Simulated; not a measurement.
BN:

```
N B
1.0
     2.49824    0.00000    0.00000
    -1.24912    2.16354    0.00000
     0.00000    0.00000    6.63570
N B
2 2
Direct
  0.66667 0.33333 0.25000
  0.33333 0.66667 0.75000
  0.66667 0.33333 0.75000
  0.33333 0.66667 0.25000
```

Program: an electronic-structure code. Alike in all runs: task band structure; potentials or basis all-electron LAPW, scalar-relativistic; no spin polarisation; cell as given; k mesh 12 × 12 × 4; smearing fermi-dirac 0.05 eV; basis error allowed 0.002 eV/atom.

Problem. Order these runs on this cell by their band gap on the k mesh, lowest first.
A. level r2SCAN; cutoff (eV) 480
B. level PBE; cutoff (eV) 480
C. level LDA; cutoff (eV) 483

Solution. C (4.09 eV), B (4.29 eV), A (4.84 eV).

Cost: 3 timed runs behind this (inputs of 4 atoms) took 13 to 14 s of wall time each, on 2 threads of Arm Neoverse V1. The hosts were shared, so the times are rough. The program was a development build.
